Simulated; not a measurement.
## AlH3O3: Field gradients at the nuclei

The cell is an entry of the Crystallography Open Database (COD; perhaps a calculated or model structure) whose atoms were relaxed with PBE, the cell held.

Space group P2_12_12_1 (No. 19); a = 5.0635, b = 5.1397, c = 7.2556 Å.

| site | Wyckoff | site symmetry | x | y | z |
| --- | --- | --- | --- | --- | --- |
| Al | 4a | 1 | 0.7518 | 0.4997 | 0.0004 |
| H5 | 4a | 1 | 0.4649 | 0.7975 | 0.2533 |
| H9 | 4a | 1 | 0.2860 | 0.5417 | 0.5203 |
| H13 | 4a | 1 | 0.9196 | 0.8310 | 0.2014 |
| O17 | 4a | 1 | 0.3674 | 0.9631 | 0.2501 |
| O21 | 4a | 1 | 0.9154 | 0.8217 | 0.4409 |
| O25 | 4a | 1 | 0.9264 | 0.8193 | 0.0641 |

One atom of each set is listed.

Computed with an electronic-structure code: DFT, PBE, plane waves and PAW, scalar-relativistic, 420 eV cutoff, Γ-centred 4×4×3 k-points, Fermi–Dirac smearing 0.02 eV.

C_Q = eQV_zz/h, which is 24.18 MHz for Q = 1 b and V_zz = 10²¹ V/m²; η = (V_xx − V_yy)/V_zz. ν_Q = 3|C_Q|/[2I(2I − 1)].

²⁷Al: I = 5/2, Q = 146.6 mb; 2H: I = 1, Q = 2.858 mb; 17O: I = 5/2, Q = -25.58 mb. Nuclear quadrupole moments: year-2017 set (Pyykkö).

```tsv
site	atoms	first shell	C_Q (MHz)	η	ν_Q (MHz)
Al	4	6 O at 1.91–1.96 Å	2.29	0.56	0.343
H5	4	1 O at 0.98 Å; also 2 O at 1.92–2.31 Å	0.242	0.09	0.364
H9	4	1 O at 1.00 Å; also 1 O at 1.68 Å	0.195	0.09	0.293
H13	4	1 O at 1.00 Å; also 1 O at 1.74 Å	0.201	0.09	0.301
O17	4	1 H at 0.98 Å, 2 Al at 1.92 Å; also 1 H at 1.92 Å	-6.36	0.85	0.953
O21	4	1 H at 1.00 Å, 2 Al at 1.91–1.96 Å; also 1 H at 1.74 Å	-4.98	0.84	0.748
O25	4	1 H at 1.00 Å, 2 Al at 1.92–1.95 Å; also 1 H at 1.68 Å	-5.43	0.85	0.814
```

At H5, H9 and H13 V_zz points along its bond to O (within 2°) in each case.

The relaxation (6 steps) took 94 s of wall time (94 s of CPU time) and 0.53 GiB at its peak, on 1 thread of Arm Neoverse V2 (aarch64; 8 cores open to the job, memory cap 3.0 GiB, no GPU), a shared host with a load of 0.4 a core.
